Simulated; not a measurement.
NaFeO2 (R-3m); volume scaled by 0.74.

```
Na Fe O
1.0
     1.36523    0.78822    4.80414
    -1.36523    0.78822    4.80414
     0.00000   -1.57643    4.80414
Na Fe O
1 1 2
Cartesian
  0.0000 0.0000 0.0000
  0.0000 0.0000 7.2062
  0.0000 0.0000 11.2129
  0.0000 0.0000 3.1996
```

The reference geometry is a structure as deposited in COD (the entry's cell lengths or inner coordinates differ somewhat from later room-temperature determinations); nothing is relaxed.

Functional, mesh and filling: PBE, 10×10×10 k mesh, Fermi–Dirac smearing of 0.05 eV. PAW means the program on its default frozen-core files. Site moments are integrated in spheres about the atoms. Start moments (μB): Fe2 3.

The self-consistent cycle went as follows.

```json
{"iteration": "1", "Harris–Foulkes energy less the last (meV)": "-395.191", "density residual (eV)": "6.0e+00", "M (μB)": "1.0003", "∫|m| (μB)": "1.2734"}
{"iteration": "2", "Harris–Foulkes energy less the last (meV)": "667.795", "density residual (eV)": "8.2e-01", "M (μB)": "1.0136", "∫|m| (μB)": "1.2919"}
{"iteration": "3", "Harris–Foulkes energy less the last (meV)": "396.019", "density residual (eV)": "4.7e-01", "M (μB)": "1.0000", "∫|m| (μB)": "1.1903"}
{"iteration": "4", "Harris–Foulkes energy less the last (meV)": "-6.785", "density residual (eV)": "9.8e-02", "M (μB)": "0.9813", "∫|m| (μB)": "0.9978"}
{"iteration": "5", "Harris–Foulkes energy less the last (meV)": "-3.245", "density residual (eV)": "2.5e-02", "M (μB)": "0.9730", "∫|m| (μB)": "0.9884"}
{"iteration": "6", "Harris–Foulkes energy less the last (meV)": "-0.223", "density residual (eV)": "5.0e-03", "M (μB)": "0.9742", "∫|m| (μB)": "0.9898"}
{"iteration": "7", "Harris–Foulkes energy less the last (meV)": "-0.416", "density residual (eV)": "1.6e-03", "M (μB)": "0.9718", "∫|m| (μB)": "0.9878"}
{"iteration": "8", "Harris–Foulkes energy less the last (meV)": "-0.106", "density residual (eV)": "1.2e-04", "M (μB)": "0.9700", "∫|m| (μB)": "0.9861"}
{"iteration": "9", "Harris–Foulkes energy less the last (meV)": "-0.076", "density residual (eV)": "5.1e-05", "M (μB)": "0.9691", "∫|m| (μB)": "0.9850"}
{"iteration": "10", "Harris–Foulkes energy less the last (meV)": "0.000", "density residual (eV)": "2.5e-06", "M (μB)": "0.9685", "∫|m| (μB)": "0.9844"}
{"iteration": "11", "Harris–Foulkes energy less the last (meV)": "0.000", "density residual (eV)": "4.3e-07", "M (μB)": "0.9683", "∫|m| (μB)": "0.9842"}
{"iteration": "12", "Harris–Foulkes energy less the last (meV)": "0.000", "density residual (eV)": "4.5e-08", "M (μB)": "0.9683", "∫|m| (μB)": "0.9842"}
```

Site moments (μB): Na1 0.00, Fe2 0.73, O3 0.06, O4 0.06. Cell moment 0.97 μB.

Under strong compression frozen cores are worth checking against an all-electron run. The runs typed with the search for lower states off end where their start leads. The magnetic state is the one that this cell and start allow. It needn't be the compound's measured order, which may need a larger cell or be absent.

The run behind this (4 atoms in its input) took 2.6 s on 2 threads of AMD EPYC 9R45 (Zen 5), with a peak memory of 0.47 GiB. The command was `dft run input.yaml --threads 2 --pin off --max-ram 6144MiB --backend cpu --events-out ev --progress --plain --runs-dir out`. The host was shared, and the program was a development build.
